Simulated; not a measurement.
ZrPt3: pressure against volume

ZrPt3, Pm-3m, a = 3.997 Å. The structure is a COD entry; whether it is the stable form wasn't checked. The program: PBEsol, PAW, 420 eV, Γ-centred 10×10×10 mesh on 4 atoms, Gaussian smearing 0.10 eV; no spin polarisation. Symmetry fixes shape and atoms, so the cell is only scaled; pressure is positive in compression.

| V (Å³/atom) | P (GPa) |
| --- | --- |
| 15.006 | 17.94 |
| 15.485 | 8.16 |
| 15.964 | -0.03 |
| 16.443 | -6.89 |
| 16.922 | ? |

**Question.** Take V0 = 15.964 Å³/atom, count pressures from its P0 = -0.03 GPa, fit the third-order Birch–Murnaghan form to the other rows, and predict the missing pressure.

**Answer.** With the Eulerian strain f = ½[(V0/V)^(2/3) − 1] and y = (P − P0)/[3f(1 + 2f)^(5/2)], the form is the line y = B0 + 1.5 B0 (B0′ − 4) f. Rows (f, y): 0.02106, 256.6; 0.01026, 252.9; -0.00976, 246.1. Means f = 0.007187, y = 251.87; Σ(Δf)² = 0.0004891, ΣΔfΔy = 0.1666; the slope is their ratio. y = 249.4 + 340.6 f GPa, so B0 = 249.4 GPa and B0′ = 4 + 2 × (340.6)/(3 × 249.4) = 4.91. At V = 16.922, f = -0.01905, y = 242.91 and P = -12.63 GPa. The run gave -12.63 GPa, the same to the digits shown. The form still works here, 33 % of the fitted range beyond its end.

Spin–orbit coupling is left out, which can shift energies with elements as heavy as these.

Wall time of the runs with 4 atoms in the input, where recorded: PBEsol single point (7 runs), 6.1 to 9.6 s each; PBEsol cell relaxation, 35 s. They ran on one thread of Arm Neoverse V1. The times give a sense of scale, and aren't a controlled comparison. The hosts were shared, and the program was a development build.
